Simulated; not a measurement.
## Phonon-limited resistivity of BaSbPt (computed with an electronic-structure code)

Space group P-6m2 (No. 187), 3 atoms in the cell of the first input below: a = 4.538 Å, b = 4.538 Å, c = 4.846 Å, α = 90.00°, β = 90.00°, γ = 120.00°.

The structure comes from the Materials Project database of computed cells (whether it is a measured phase wasn't checked), relaxed without spin–orbit coupling to zero pressure (pressure 0.0 GPa with this functional, without spin–orbit coupling). Functional: PBEsol.

Input:

```yaml
crystal:
  lattice:
    - [4.5375080278, 0.0, 0.0]
    - [-2.2687540139, 3.929597222, 0.0]
    - [0.0, 0.0, 4.8457019313]
  atoms:
    - { symbol: Ba, position: [0.0, 0.0, 0.0] }
    - { symbol: Pt, position: [0.3333333333, 0.6666666667, 0.5] }
    - { symbol: Sb, position: [0.6666666667, 0.3333333333, 0.5] }
basis:
  ecutwfc: 420
  ecutrho_ratio: 4
kpoints:
  mp_grid: { grid: [8, 8, 8] }
hamiltonian:
  xc: pbesol
scf:
  occupations: { method: methfessel_paxton, width: 0.2 }
output: {}
phonons:
  supercell: [2, 2, 2]
  qpath:
    path:
      - [[0.0, 0.0, 0.0], [0.5, 0.0, 0.0], [0.33333333, 0.33333333, 0.0], [0.0, 0.0, 0.0], [0.0, 0.0, 0.5], [0.5, 0.0, 0.5], [0.33333333, 0.33333333, 0.5], [0.0, 0.0, 0.5]]
      - [[0.5, 0.0, 0.5], [0.5, 0.0, 0.0]]
      - [[0.33333333, 0.33333333, 0.5], [0.33333333, 0.33333333, 0.0]]
    npoints: 6
  electrical_resistivity: { mesh: [16, 16, 16], temperatures: [50, 100, 200, 300, 500] }
  superconductivity: { mesh: [16, 16, 16], eliashberg_equations: false }
```

```bash
dft run input.yaml --threads 8 --pin off --max-ram 15360MiB --backend cpu --events-out ev --progress --plain --runs-dir out
```

Time: 7 min on 8 threads of Arm Neoverse V1, with other jobs on the host, peak memory 7.4 GiB.

λ_tr,xx from the finest mesh down: 0.922, 1.032, 0.551. The next coarser mesh moves the resistivity at 300 K by 14 % along the axis that moves most.

The run gives λ_tr,xx = 0.922 and a Drude plasma energy ħω_p,xx = 4.93 eV.

Q: Estimate the resistivity along x at 300 K from the high-temperature formula.

A: ħ/τ = 2π λ_tr k_B T = 0.1498 eV and ρ = 1/(ε0 ω_p² τ) = 45.82 μΩ cm. The Boltzmann solution gives 42.09 μΩ cm, so the estimate is 9 % high, which is less than the mesh moves the solution along x.

```json
{"T (K)": "50", "ρ_xx (μΩ cm)": "5.57", "ρ_zz (μΩ cm)": "60.27", "formula, xx": "7.64", "R_H, field along x (10⁻¹¹ m³/C)": "28.5", "R_H, field along z (10⁻¹¹ m³/C)": "57.5"}
{"T (K)": "100", "ρ_xx (μΩ cm)": "13.55", "ρ_zz (μΩ cm)": "142.65", "formula, xx": "15.27", "R_H, field along x (10⁻¹¹ m³/C)": "28.8", "R_H, field along z (10⁻¹¹ m³/C)": "56.5"}
{"T (K)": "200", "ρ_xx (μΩ cm)": "28.36", "ρ_zz (μΩ cm)": "298.10", "formula, xx": "30.55", "R_H, field along x (10⁻¹¹ m³/C)": "30.2", "R_H, field along z (10⁻¹¹ m³/C)": "57.6"}
{"T (K)": "300", "ρ_xx (μΩ cm)": "42.09", "ρ_zz (μΩ cm)": "446.15", "formula, xx": "45.82", "R_H, field along x (10⁻¹¹ m³/C)": "31.7", "R_H, field along z (10⁻¹¹ m³/C)": "59.5"}
{"T (K)": "500", "ρ_xx (μΩ cm)": "67.48", "ρ_zz (μΩ cm)": "726.66", "formula, xx": "76.37", "R_H, field along x (10⁻¹¹ m³/C)": "35.5", "R_H, field along z (10⁻¹¹ m³/C)": "64.8"}
```

R_H depends on the direction of the field. At 300 K the next coarser mesh moves R_H by up to 12 %.

At 50 K the solution is 0.73 times the linear formula, and at 500 K 0.88 times. The formula is meant for temperatures above the phonon energies and for bands that vary little within k_B T.

Caveats: no spin-orbit coupling, which matters for these elements; not converged in the fine mesh; small supercell, couplings not converged in it.

BaSbPt comes out as a strongly anisotropic metal: resistivity along z exceeds that along x by about an order of magnitude at every temperature. The likely origin is the layered structure, in which Pt and Sb form planar honeycomb sheets with strong in-plane covalent overlap, while the Ba layers between them weaken hopping along z. Because the anisotropy hardly changes with temperature, it probably reflects Fermi velocities more than a direction-dependent freezing-out of phonons.

The linear formula overestimates ρ_xx at both ends of the range, probably for different reasons. At 50 K many phonons are no longer thermally populated, whereas at 500 K the sublinear rise suggests that velocities and scattering rates vary across the thermal window. The positive Hall coefficients indicate a predominantly hole-like response, but their dependence on field direction rules out reading them as a simple carrier density. Nor does λ_tr measure the pairing strength directly, since it weights scattering by the change in electron velocity.
